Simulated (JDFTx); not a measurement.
BiSe: single point with PBE

Crystal: BiSe.

```xyz
2
Lattice="0.0000 2.9950 2.9950 2.9950 0.0000 2.9950 2.9950 2.9950 0.0000" Properties=species:S:1:pos:R:3 pbc="T T T"
Bi    0.0000    0.0000    0.0000
Se    2.9950    2.9950    2.9950
```

Measurements of this composition are mostly on another form, of space group No. 164.

```json
{
 "Program": "JDFTx 1.7.0 (patched build)",
 "Task": "single point",
 "Functional": "PBE",
 "Potentials or basis": "PseudoDojo-SR-PBE-0.4.1-standard (Bi) + PseudoDojo-SR-PBE-0.5-standard (Se) with smoothed tails",
 "Cutoff": "1170 eV",
 "Density cutoff": "9361 eV",
 "k mesh": "8 × 8 × 8",
 "Occupations": "fermi-dirac, width 0.05 eV",
 "Spin": "no spin polarisation"
}
```

| Item | Value |
| --- | --- |
| Pressure | 5.9 GPa |
| Band gap on the k mesh | none (metal or under the smearing width) |
| Loewdin charges | Bi +0.34; Se -0.27 e |

Levels at points of the mesh, in eV from the Fermi level:
| k point | band 13 | band 14 | band 15 | band 16 | band 17 | band 18 |
| --- | --- | --- | --- | --- | --- | --- |
| (0.00, 0.00, 0.00) | -3.18 | -3.18 | -3.18 | 2.79 | 2.79 | 2.79 |
| (0.00, 0.00, 0.50) | -2.64 | -2.64 | -1.60 | -1.35 | -0.35 | -0.35 |
| (0.00, 0.50, 0.50) | -6.64 | -4.74 | -4.74 | 2.34 | 4.02 | 4.02 |

Wall time 2.2 min on 1 thread of Arm Neoverse V2, with other jobs on the host, peak memory 0.2 GiB.

Caveat: the empty levels aren't tightly converged; spin-orbit coupling is left out, which moves the levels of the heavy elements.
